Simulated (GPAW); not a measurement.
Runs of GPAW 26.7.0 on FePt (Tetraferroplatinum). The structure is tetragonal, space group P4/mmm (No. 123). Conventional cell: a = 2.724 Å, b = 2.724 Å, c = 3.720 Å, α = 90.00°, β = 90.00°, γ = 90.00°. Around Pt (site symmetry 4/mmm) lie 8 Fe at 2.68 Å and 4 Pt at 2.72 Å. Around Fe (site symmetry 4/mmm) lie 8 Pt at 2.68 Å and 4 Fe at 2.72 Å. 

| task | level | potentials or basis | spin | cell | optimizer | fmax | max steps | band path | band points | gap on the mesh (eV) | pressure (GPa) | moment (μB) | relaxed volume (Å³/atom) |
| --- | --- | --- | --- | --- | --- | --- | --- | --- | --- | --- | --- | --- | --- |
| relaxation of cell and atoms | PBEsol+D3 | PAW data sets generated in the run's folder for this functional, pw | collinear, ferromagnetic start | relaxed | BFGS | 0.01 eV/Å | 100 | - | - | none | 0.0 | (a) | 13.12 |
| band structure | C09-vdW | GPAW PAW data sets (gpaw-data 1.2.1), pw | collinear, ferromagnetic start, SOC | as given | - | - | - | GXMGZRAZ,XR,MA | 100 | - | - | 3.23 | - |
| relaxation of cell and atoms | r2SCAN+D4 | GPAW PAW data sets (gpaw-data 1.2.1), pw | collinear, ferromagnetic start | relaxed | LBFGS | 0.02 eV/Å | 100 | - | - | none | -0.1 | 3.52 | (b) |
| band structure | LDA | the program's PAW data sets (release 1.2.1) made for this functional, other valence, pw | collinear, ferromagnetic start | as given | - | - | - | GXMGZRAZ,XR,MA | 60 | - | -11.2 | 3.18 | - |

Alike in all rows: k mesh 7 × 7 × 5; cutoff (eV) 600; smearing fermi-dirac 0.05 eV.

Task: Estimate the missing entries.

Result: (a) 3.05; (b) 13.91.

Caveats: each step starts from the last one's moments, so a moment once lost doesn't come back (some runs); the real-space grid changes only in steps as the cell moves (some runs); pairwise dispersion overbinds metals, which lowers pressure and volume (some runs); the PAW data sets were made with another functional, which shifts forces and pressure a little (some runs); spin-orbit coupling was added after a scalar SCF, so levels and gaps hold it while energy, forces, pressure and moments don't (some runs); this program's spin-orbit splittings come out too wide for heavy elements (some runs); spin-orbit coupling is left out, which moves the levels of the heavy elements (some runs).

A k mesh can miss the band edges, and rows without SOC leave out spin-orbit coupling on Pt.

A gap of «none» marks a metal or a gap under the smearing width.

The runs don't all hold the same shells in valence.

Runs at the PBE level aren't shown here.

Wall time of the runs with 2 atoms in the input: LDA band structure, 58 s; C09-vdW band structure, 83 s; PBEsol+D3 cell relaxation, 2.5 min; r2SCAN+D4 cell relaxation, 8.7 min. They ran on one thread of Arm Neoverse V1 or Arm Neoverse V2. Each time covers all that its run computed. The hosts were shared, so the times are rough.
